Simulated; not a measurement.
The system is CuSiO3.

```xyz
10
Lattice="8.9581 0.0000 0.0000 0.0000 2.8603 0.0000 0.0000 0.0000 4.9182" Properties=species:S:1:pos:R:3 pbc="T T T"
Cu    0.0000    0.0000    2.4591
Cu    4.4791    0.0000    2.4591
Si    2.2395    1.4301    0.6007
Si    6.7186    1.4301    4.3175
O     6.7186    0.0000    0.2694
O     2.2395    0.0000    4.6489
O     0.8712    1.4301    1.4968
O     8.0869    1.4301    3.4214
O     3.6079    1.4301    1.4968
O     5.3503    1.4301    3.4214
```

The cell is a database's computed one.

| Property | Result |
| --- | --- |
| Program | unnamed code |
| Task | relaxation of cell and atoms |
| Functional | PBEsol |
| Potentials or basis | built-in PAW |
| Cutoff | 420 eV (not typed: the program's choice for these potentials) |
| k mesh | 3 × 9 × 6 |
| Occupations | fermi-dirac, width 0.05 eV |
| Spin | no spin polarisation |

At the start: volume 12.60 Å³/atom.

Task: How do energy, volume and symmetry change on relaxing?

Result: It ends after 13 steps and the volume is 12.08 Å³/atom (-4.1 %); space group Pmma (No. 51, to 0.05 Å).

The path:
| step | energy change (eV) | largest force (eV/Å) | volume (Å³) |
| --- | --- | --- | --- |
| 1 | 0.0000 | 0.5960 | 126.02 |
| 2 | -0.0565 | 0.3593 | 122.95 |
| 3 | -0.0805 | 0.1384 | 121.20 |
| 4 | -0.0791 | 0.0150 | 121.82 |
| 5 | -0.0773 | 0.0139 | 122.35 |
| 6 | -0.0771 | 0.0062 | 122.42 |
| 7 | -0.0769 | 0.0011 | 122.46 |
| 8 | -0.0649 | 0.0013 | 122.46 |
| 9 | -0.0701 | 0.0036 | 121.41 |
| 10 | -0.0710 | 0.0015 | 121.18 |
| 11 | -0.0660 | 0.0018 | 121.18 |
| 12 | -0.0675 | 0.0009 | 120.85 |
| 13 | -0.0663 | 0.0009 | 120.85 |

Final structure:
```
Cu Si O
1.0
     8.90026    0.00000    0.00000
     0.00000    2.85882    0.00000
     0.00000    0.00000    4.74951
Cu Si O
2 2 6
Direct
  0.00000 0.00000 0.50000
  0.50000 0.00000 0.50000
  0.25000 0.50000 0.11706
  0.75000 0.50000 0.88294
  0.75000 0.00000 0.06343
  0.25000 0.00000 0.93657
  0.09690 0.50000 0.30812
  0.90310 0.50000 0.69188
  0.40310 0.50000 0.30812
  0.59690 0.50000 0.69188
```

Caveat: the plane-wave basis is chosen anew once the cell has moved, so the energies of steps on either side of that aren't comparable; the pressure holds a Pulay correction of +0.6 GPa for the finite cutoff; the run has no spin polarisation; the PAW data sets come from PBE, with cores solved anew for the run's functional, which leaves a small shift of forces and pressure.

Time and hardware: the PBEsol cell relaxation behind this (10 atoms in its input) needed 24 s of wall time on 4 threads of AMD EPYC 9R45 (Zen 5), with a peak memory of 0.64 GiB. The command was `dft run input.yaml --threads 4 --pin off --max-ram 11264MiB --backend cpu --events-out ev --progress --plain --runs-dir out`. The host was shared with other jobs. The program was a development build.
